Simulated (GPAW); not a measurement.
Si: relaxation of cell and atoms with PBE

Crystal: Si.

```xyz
1
Lattice="2.6205 0.0000 0.0000 -1.3103 2.2695 0.0000 0.0000 0.0000 2.4664" Properties=species:S:1:pos:R:3 pbc="T T T"
Si    0.0000    0.0000    0.0000
```

This isn't the form of Si at room conditions, which is diamond.

```yaml
Program: GPAW 26.7.0
Task: relaxation of cell and atoms
Functional: PBE
Potentials_or_basis: GPAW PAW data sets (gpaw-data 1.2.1)
Cutoff: 600 eV
Basis: pw
k_mesh: 12 × 12 × 11
Occupations: fermi-dirac, width 0.05 eV
Spin: no spin polarisation
Maxiter: 150
Optimizer: BFGS
Fmax: 0.02 eV/Å
Max_steps: 100
Convergence: density=1e-05 forces=0.0001
```

```yaml
Relaxed_volume: 15.09 Å³/atom
Relaxed_cell: a = 2.636 Å, b = 2.636 Å, c = 2.509 Å, α = 90.00°, β = 90.00°, γ = 120.00°
Space_group_after_relaxing_to_0.05_Å: P6/mmm (No. 191)
Energy_gained_by_relaxing: 6.6 meV/atom
Ionic_steps: 3
Pressure_after_relaxing: 0.1 GPa
Band_gap_on_the_k_mesh: none (metal or under the smearing width)
```

Stress tensor (GPa, compression positive):
```
 0.17  0.00  0.00
 0.00  0.17  0.00
 0.00  0.00 -0.04
```

The path:
```csv
step,energy change (eV),largest force (eV/Å),pressure (GPa),volume (Å³)
1,0.0000,0.0000,3.57,14.67
2,-0.0048,0.0000,1.81,14.87
3,-0.0066,0.0000,0.10,15.09
```

Final structure:
```
CELL_PARAMETERS angstrom
2.63562 0.00000 0.00000
-1.31781 2.28251 0.00000
0.00000 0.00000 2.50897
ATOMIC_POSITIONS crystal
Si 0.00000 0.00000 0.00000
```

Levels at points of the mesh, in eV from the Fermi level:
```tsv
k point	band 1	band 2	band 3	band 4
(0.00, 0.00, 0.00)	-13.85	7.42	7.53	10.34
(0.50, 0.50, 0.00)	-7.43	-6.59	5.23	6.63
```

It took 17 s on 1 thread of Arm Neoverse V2, with other jobs on the host, peak memory 0.15 GiB.

Caveat: the real-space grid changes only in steps as the cell moves.
